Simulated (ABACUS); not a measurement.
The system is CeAs.

```xyz
2
Lattice="0.0000 3.0300 3.0300 3.0300 0.0000 3.0300 3.0300 3.0300 0.0000" Properties=species:S:1:pos:R:3 pbc="T T T"
Ce    0.0000    0.0000    0.0000
As    3.0300    3.0300    3.0300
```

* Program: ABACUS 3.10.1
* Task: single point
* Functional: PBE
* Potentials or basis: PseudoDojo NC SR 0.4.1 PBE standard, lanthanides 3+ (f in core)
* Cutoff: 1143 eV
* Density cutoff: 4572 eV
* Basis: plane waves
* k mesh: 8 × 8 × 8
* Occupations: fermi-dirac, width 0.05 eV
* Spin: collinear spin, ferromagnetic start
* Starting moments: [1.0, 1.0] μB

On this cell: largest force zero by symmetry; net moment 0.00 μB per cell; band gap on the k mesh none (metal or under the smearing width).

The same run follows on a disturbed copy (atoms moved at random, drawn with an rms of 0.05 Å):

```xyz
2
Lattice="0.0000 3.0300 3.0300 3.0300 0.0000 3.0300 3.0300 3.0300 0.0000" Properties=species:S:1:pos:R:3 pbc="T T T"
Ce    0.0228    0.0121    0.0202
As    3.0367    3.0096    3.0638
```

**Question.** What changes?

**Answer.** The energy (extrapolated to zero smearing) moves by +1.7 meV/atom; largest force 0.174 eV/Å; net moment 0.00 μB per cell; band gap on the k mesh none (metal or under the smearing width).

Forces in eV/Å, atoms in the order of the input:
```
Ce  -0.072 -0.146  0.061
As   0.072  0.146 -0.061
```

Caveats: the magnetic or orbital state may not be the lowest; all typed moments are zero, and the program then starts from 1 μB on every atom; spin-orbit coupling is left out, which moves the levels of the heavy elements; the 4f electrons are frozen in the core as for a trivalent ion, so they carry no moment and show no levels; there are fewer bands than atomic start orbitals, so a level may be missed at k points of high symmetry (some runs).

Of two timed runs behind this (PBE single point; inputs of 2 atoms), the shorter needed 24 s of wall time and the longer 2.9 min, on 4 MPI ranks of Intel Xeon Platinum 8488C (Sapphire Rapids). Launch command: `OMP_NUM_THREADS=1 mpirun -np 4 abacus > log`. The hosts were shared with other jobs, which can slow a run.
